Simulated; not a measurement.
**Pa, a database entry at a rescaled volume**

```xyz
1
Lattice="-1.9785 1.9785 1.6290 1.9785 -1.9785 1.6290 1.9785 1.9785 -1.6290" Properties=species:S:1:pos:R:3 pbc="T T T"
Pa    0.0000    0.0000    0.0000
```

The numbers come from plane-wave PAW DFT: PBE, no spin polarisation, 420 eV, 10×10×10 Γ-centred k points, cold occupations (width 0.0143 eV). Nothing was relaxed.

Question: Is there a gap?

Answer: It is a metal, with about 2.6 states/eV a cell as the mean within 0.25 eV of the Fermi level, mostly Pa f (72 %) and Pa d (22 %).

Question: Describe some of the short contacts.

Answer: Pa–Pa at 3.24 Å: least valence density 0.24 e/Å³ and ELF 0.16 there. Both are smooth PAW fields, read partly inside the augmentation spheres.

Question: Is the cell too large or too small?

Answer: The pressure is -2.5 GPa (compression positive), so with the atoms held at these fractions the cell would first shrink. The principal stresses -4.5, -1.5, -1.5 GPa differ, so its shape would change too.

Origin: a database entry at a rescaled volume. Caveats: many states at the Fermi level without spin polarisation, so a magnetic state may lie lower.

Run time: the run behind this took 7.5 s on one thread (processor not recorded). The program was a development build.
